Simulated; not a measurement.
**WSCl$_{4}$: reading a single point**

```
CELL_PARAMETERS angstrom
8.36434 0.00000 0.00000
-2.23000 5.73740 0.00000
-1.72781 -0.14281 6.77696
ATOMIC_POSITIONS crystal
W 0.78270 0.13530 0.24670
W 0.21730 0.86470 0.75330
Cl 0.52990 0.08070 0.26460
Cl 0.47010 0.91930 0.73540
Cl 0.08230 0.11620 0.34750
Cl 0.91770 0.88380 0.65250
S 0.70670 0.30790 0.96850
S 0.29330 0.69210 0.03150
Cl 0.71350 0.45020 0.44780
Cl 0.28650 0.54980 0.55220
Cl 0.89630 0.75070 0.15640
Cl 0.10370 0.24930 0.84360
```

Single point with r2SCAN, no spin polarisation. Cutoff 500 eV, PAW datasets, 3×3×3 (shifted by 0, 0.5, 0 steps) k mesh, fermi-dirac filling (width 0.1 eV).

Task: Which atom feels the largest force, and which way?

Result: The largest is on Cl3 (and as large on other atoms): 5.61 eV/Å, components (-4.23, -3.50, 1.12). It makes 148° with the line to a nearest neighbour, W1 at 2.05 Å, pointing away from it.

Task: Is it stable against the elements?

Result: 0.27 eV an atom against the elements' usual phases (free molecules for gases, crystals otherwise, with no correction for O₂ or N₂), so at this geometry it isn't bound against them. Relaxing would lower it.

Task: Metal or insulator?

Result: It is a metal on this mesh, though the bands barely overlap, with about 8 states/eV a cell as the mean within 0.25 eV of the Fermi level, mostly W d (48 %) and Cl p (45 %).

Task: What does the stress say?

Result: The pressure is 2.6 GPa (compression positive), so with the atoms held at these fractions the cell would first expand; the forces are large, so a full relaxation may end otherwise. The principal stresses -11.2, 4.0, 14.9 GPa differ, so its shape would change too.

Task: Which element gives electrons and which takes them?

Result: Bader charges in e: W +1.78, S -0.29, Cl -0.42 to -0.29. In the mean W gives up most and Cl takes most.

Origin: a database entry at a rescaled volume. Caveats: many states at the Fermi level without spin polarisation, so a magnetic state may lie lower; forces this large suggest misplaced atoms in the database entry; the k mesh is coarse if the cell is a metal; atoms or cell far from equilibrium.

Cost: the run behind this (12 atoms in its input) took 2 min of wall time on one thread (processor not recorded). The program was a development build.
